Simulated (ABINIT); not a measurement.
Runs of ABINIT 10.8.3 (patched build) on Li2O. It takes space group Fm-3m (No. 225, cubic). The conventional cell has a = 4.654 Å, b = 4.654 Å, c = 4.654 Å, α = 90.00°, β = 90.00°, γ = 90.00°. O (site symmetry m-3m) has 8 Li at 2.02 Å as nearest neighbours. Li (site symmetry -43m) has 4 O at 2.02 Å as nearest neighbours. The cell comes from a database or a generator and needn't be the stable form of this composition.

| task | level | potentials or basis | k mesh | cutoff (eV) | fine-grid cutoff | most SCF steps | thinning of the exchange mesh (fockdownsampling) | SCF scheme (iscf) | dispersion computed by | other keys | gap on the mesh (eV) | pressure (GPa) | V0 of scaled cells (Å³/atom) | B0 (GPa) |
| --- | --- | --- | --- | --- | --- | --- | --- | --- | --- | --- | --- | --- | --- | --- |
| band structure | PBEsol | JTH PAW PBE v2.0 | 10 × 10 × 10 | 626 | 1224.51 eV | - | - | - | - | - | 4.78 | -4.0 | - | - |
| equation of state | SOGGA | JTH PAW PBE v2.0 | 10 × 10 × 10 | 626 | 1224.51 eV | - | - | - | - | - | - | - | 8.04 | 84 |
| single point | HSE06 | SPMS NC PBE v1.0 | 8 × 8 × 8 | 789 | - | 60 | 2 × 2 × 2 | 7 | - | iscf = 7 | (d) | - | - | - |
| equation of state | PBEsol | JTH PAW PBE v2.0 | 10 × 10 × 10 | 626 | 1224.51 eV | - | - | - | - | - | - | - | (b) | 84 |
| band structure | BP86 | JTH PAW PBE v2.0 | 10 × 10 × 10 | 626 | 1224.51 eV | - | - | - | - | - | 5.04 | -1.3 | - | - |
| equation of state | PW91 | JTH PAW PBE v2.0 | 10 × 10 × 10 | 626 | 1224.51 eV | - | - | - | - | - | - | - | 8.27 | 80 |
| band structure | PBE | SG15 NC PBE v1.2 | 10 × 10 × 10 | 1143 | - | - | - | - | - | - | 4.96 | -1.3 | - | - |
| single point | PBE | JTH PAW PBE v2.0 | 13 × 13 × 13 | 626 | 1224.51 eV | - | - | - | - | - | 4.98 | -1.7 | - | - |
| equation of state | RPBE+D4 | JTH PAW PBE v2.0 | 10 × 10 × 10 | 626 | 1224.51 eV | - | - | - | dftd4 4.3.1 | - | - | - | (a) | (c) |
| equation of state | rPW86PBE | JTH PAW PBE v2.0 | 10 × 10 × 10 | 626 | 1224.51 eV | - | - | - | - | - | - | - | 8.38 | 79 |

Alike in all rows: no spin polarisation; cell as given; smearing fermi-dirac 0.05 eV.

**Question.** Fill in the values left out.

**Answer.** (a) 8.25; (b) 8.06; (c) 77; (d) 6.49.

Caveats: the PAW data sets were made with another functional, which shifts forces and pressure a little (some runs); pressures at fixed basis lie under the slope of the energies (some runs); Libxc's HSE differs a little from that of other programs (some runs); the potentials were made for another functional, which shifts forces and pressure (some runs); an odd mesh through Γ misses points on the zone boundary, where band edges often lie (some runs).

Run times: 10 timed runs behind this (inputs of 3 atoms) needed 23 s to 9.2 min of wall time each (median 99 s), on 1 to 4 threads or MPI ranks of Arm Neoverse V1 or Arm Neoverse V2. Of these: PBE single point, 23 s on one thread; PBEsol band structure, 36 s on one thread; PBEsol equation of state, 98 s on one thread; rPW86PBE equation of state, 1.7 min on one thread; SOGGA equation of state, 1.9 min on one thread; HSE06 single point, 9.2 min on 4 MPI ranks. Launch command of the longest: `mpirun --bind-to none -np 4 abinit run.abi > log 2>&1`. The times give a sense of scale, and aren't a controlled comparison. The hosts were shared with other jobs, which can slow a run.
